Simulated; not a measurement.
CsI: single point with LDA

Crystal: CsI.

```
Cs I
1.0
     4.56670    0.00000    0.00000
     0.00000    4.56670    0.00000
     0.00000    0.00000    4.56670
Cs I
1 1
Direct
  0.00000 0.00000 0.00000
  0.50000 0.50000 0.50000
```

| Quantity | Value |
| --- | --- |
| Program | unnamed code |
| Task | single point |
| Functional | LDA |
| Potentials or basis | all-electron LAPW, scalar-relativistic |
| Cutoff | 91 eV (chosen from the basis error) |
| Basis error allowed | 0.001 eV/atom |
| k mesh | 6 × 6 × 6 |
| Occupations | gaussian, width 0.05 eV |
| Spin | no spin polarisation |

```yaml
Pressure: -1.4 GPa
Band_gap_on_the_k_mesh: 3.53 eV, indirect (least direct gap 3.62 eV)
```

Levels at points of the mesh, in eV from the valence-band top:
```
              k point  band 22  band 23  band 24  band 25  band 26  band 27  band 28  band 29
   (0.00, 0.00, 0.00)    -7.02    -0.09    -0.09    -0.09     3.53     3.99     3.99     7.72
  (0.00, 0.00, -0.50)    -6.96    -1.62    -0.25    -0.25     5.00     6.24     6.51     6.58
 (0.00, -0.50, -0.50)    -6.91    -0.87    -0.87     0.00     4.01     4.74     5.99     5.99
(-0.50, -0.50, -0.50)    -7.29    -1.34    -1.34    -1.34     6.97     6.97     6.97     7.75
```

Run time: 1.7 s on 1 thread of AMD EPYC 9R45 96-Core Processor (Zen 5) (shared host), peak memory 0.3 GiB.

Caveat: spin-orbit coupling is left out, which moves the levels of the heavy elements. A k mesh can miss the band edges.
